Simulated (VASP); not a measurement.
Pd: equation of state with PBEsol

The system is Pd.

```xyz
2
Lattice="2.7837 0.0000 0.0000 -1.3918 2.4107 0.0000 0.0000 0.0000 4.6289" Properties=species:S:1:pos:R:3 pbc="T T T"
Pd    0.0000    1.6071    1.1572
Pd    1.3918    0.8036    3.4717
```

This isn't the form of Pd at room conditions, which is fcc.

* Program: VASP 6.6.1
* Task: equation of state
* Functional: PBEsol
* Potentials or basis: VASP PAW PBE potentials, release 64 (Pd)
* Cutoff: 520 eV
* k mesh: 11 × 11 × 6
* Occupations: fermi-dirac, width 0.05 eV
* Spin: no spin polarisation
* Ladder: free
* Further INCAR settings: ALGO = Normal; EDIFF = 1e-07; NBANDS = 17

```yaml
Equilibrium_volume: "14.60 Å³/atom (rough: see the caveat)"
Bulk_modulus_at_fixed_shape_and_positions: 202 GPa (rough)
```

Energy against volume, from the lowest point:
```tsv
volume (Å³/atom)	energy (meV/atom)
14.600	0.00
14.910	3.87
15.221	15.00
15.531	32.46
15.842	55.39
16.153	83.06
16.463	114.79
```

All runs of the series together: 2.3 min on 1 thread of Intel(R) Xeon(R) Platinum 8259CL CPU @ 2.50GHz (Skylake/Cascade Lake), with other jobs on the host.

Caveat: the minimum lies near or beyond the end of the volumes run; the cell was scaled at fixed shape and fractional positions, which overstates the stiffness of a crystal with free parameters, most of all of layers and chains; the PAW data sets were made with another functional, which shifts forces and pressure a little.
